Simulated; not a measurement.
Straining Co$_{2}$Ge

These are results of an electronic-structure code, DFT PBE, scalar-relativistic, plane waves, PAW, not measurements. Run with 420 eV cutoff, 12×12×8 k-mesh, Gaussian smearing of 0.10 eV, no spin polarisation.

Starting point, cell and atoms relaxed:

```
CELL_PARAMETERS angstrom
3.99926 0.00000 0.00000
-1.99963 3.46347 0.00000
0.00000 0.00000 5.00799
ATOMIC_POSITIONS crystal
Co 0.66667 0.33333 0.25000
Co 0.00000 0.00000 0.50000
Co 0.00000 0.00000 0.00000
Co 0.33333 0.66667 0.75000
Ge 0.33333 0.66667 0.25000
Ge 0.66667 0.33333 0.75000
```

Deformation: uniaxial strain along a, with the lengths of b and c and the atoms relaxed and the angles held, all within the symmetry that the strain leaves. Energies are extrapolated to zero smearing.

| strain (%) | ΔE (meV/atom) | a (Å) | b (Å) | c (Å) |
| --- | --- | --- | --- | --- |
| -2.0 | 1.7 | 3.919 | 4.041 | 5.012 |
| -1.0 | 0.4 | 3.959 | 4.018 | 5.011 |
| +0.0 | 0.0 | 3.999 | 3.999 | 5.008 |
| +1.0 | 0.5 | 4.039 | 3.985 | 5.004 |
| +2.0 | 2.0 | 4.079 | 3.974 | 4.998 |
| +3.0 | 4.7 | 4.119 | 3.967 | 4.991 |

Question: What stiffness (1/V) d²E/dε² at zero strain does a cubic fit over all points give?

Answer: A cubic fit gives (1/V) d²E/dε² = 129 GPa at zero strain (Young's modulus along this axis, angles held).

Question: How does the free axis b answer a small strain?

Answer: Between the innermost points its strain is -0.41 times the applied one.

1 further run of this set didn't finish or converge.

Wall times with 6 atoms in the input, where recorded: PBE single point, 15 s on one thread of AMD EPYC 7R43 (Zen 3); PBE cell relaxation (5 runs), 3.3 to 5.3 min each on one thread of Intel Xeon 6975P-C (Granite Rapids). The times give a sense of scale, and aren't a controlled comparison. The hosts were shared with other jobs. The program was a development build.
